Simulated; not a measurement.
## A run on Al3GaN4 that went wrong

Intended: Al3GaN4, PBE, plane waves and PAW. The input:

```yaml
crystal:
  lattice:
    - [5.0376935905, 0.0, 0.0]
    - [0.0, 3.12543778, 0.0]
    - [-0.0033559659, 0.0, 5.4111720837]
  atoms:
    - { symbol: Al, position: [0.50009873, 0.5, 0.16728039] }
    - { symbol: Al, position: [0.00076357, 0.5, 0.83496431] }
    - { symbol: Al, position: [0.00088655, 0.0, 0.3315828] }
    - { symbol: Ga, position: [0.49971489, 0.0, 0.66616374] }
    - { symbol: "N", position: [0.11013543, 0.0, 0.66629554], spin: 2.0 }
    - { symbol: "N", position: [0.12258652, 0.5, 0.16717386] }
    - { symbol: "N", position: [0.62590355, 0.5, 0.84127752] }
    - { symbol: "N", position: [0.62350976, 0.0, 0.32526284] }
basis:
  ecutwfc: 420
kpoints:
  mp_grid: { grid: [6, 8, 4] }
hamiltonian:
  xc: pbe
scf:
  occupations: { method: gaussian, width: 0.02 }
output:
  forces: true
  stress: true
  eigenvalues: true
  populations: true
magnetization:
  spin_polarized: false
```

Command:

```bash
dft run input.yaml --threads 2 --pin off --max-ram 5120MiB --backend cpu --events-out ev --progress --plain --runs-dir out
```

From the log:

```text
Error: inconsistent input (magnetization.spin_polarized): false but per-atom `spin:`, `per_species`, `initial_magnetization`, `magnetic_field`, or `spin_locking` is set
```

Question: Why did this happen?

Answer: The fault is starting moments without spin polarisation. Moments need two spin channels. The cure is the moments removed, as this run is meant to be without spin (a magnetic crystal would need spin polarisation switched on instead).

Fix:

```diff
 crystal:
   atoms:
-    - { symbol: "N", position: [0.11013543, 0.0, 0.66629554], spin: 2.0 }
+    - { symbol: "N", position: [0.11013543, 0.0, 0.66629554] }
-magnetization:
-  spin_polarized: false
```

Result of the mended run: a largest force of 0.029 eV/Å, a gap on the mesh of 3.58 eV.

The mended run took 14 s on 2 threads of Intel(R) Xeon(R) Processor @ 2.70GHz, with other jobs on the host, peak memory 0.45 GiB.